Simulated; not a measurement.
Runs of the program on MgTe. The structure is hexagonal, space group P6_3mc (No. 186). Conventional cell: a = 4.520 Å, b = 4.520 Å, c = 7.330 Å, α = 90.00°, β = 90.00°, γ = 120.00°. Te (site symmetry 3m) has 4 Mg at 2.74 to 2.82 Å as nearest neighbours. Mg (site symmetry 3m) is surrounded by 4 Te at 2.74 to 2.82 Å.

```csv
task,level,spin,k mesh,cutoff (eV),smearing,points for each segment of the path,gap on the mesh (eV),pressure (GPa),largest force (eV/Å)
single point,PBE,off,7 × 7 × 4,420,gaussian 0.013 eV,-,2.56,2.4,0.23
single point,PBE,off,7 × 7 × 4,420,gaussian 0.014 eV,-,2.56,2.4,0.23
band structure,r2SCAN,"SOC, no magnetisation",5 × 5 × 3,500,fermi-dirac 0.05 eV,14,3.06,(a),0.24
single point,PBE,off,7 × 7 × 4,420,gaussian 0.015 eV,-,2.56,2.4,0.23
```

Alike in all rows: potentials or basis built-in PAW; cell as given.

Problem. Estimate the missing entries.

Solution. (a) 1.8.

Caveats: odd divisions of the mesh miss points on the zone boundary, where band edges often lie, so the gap on the mesh can be too wide (some runs); spin-orbit coupling is left out, which moves the levels of the heavy elements (some runs); the PAW data sets come from PBE, with cores solved anew for the run's functional, which leaves a small shift of forces and pressure (some runs).

A k mesh can miss the band edges, and rows without SOC leave out spin-orbit coupling on Te.

Wall-clock times with 4 atoms in the input: PBE single point (3 runs), 4.8 s each; r2SCAN band structure with spin-orbit coupling, 4.3 min. They ran on one thread of Intel Xeon at 2.3 GHz. Launch command: `dft run input.yaml --threads 1 --pin off --max-ram 3584MiB --backend cpu --events-out ev --progress --plain --runs-dir out`. Each time covers all that its run computed. The hosts were shared with other jobs. The program was a development build.
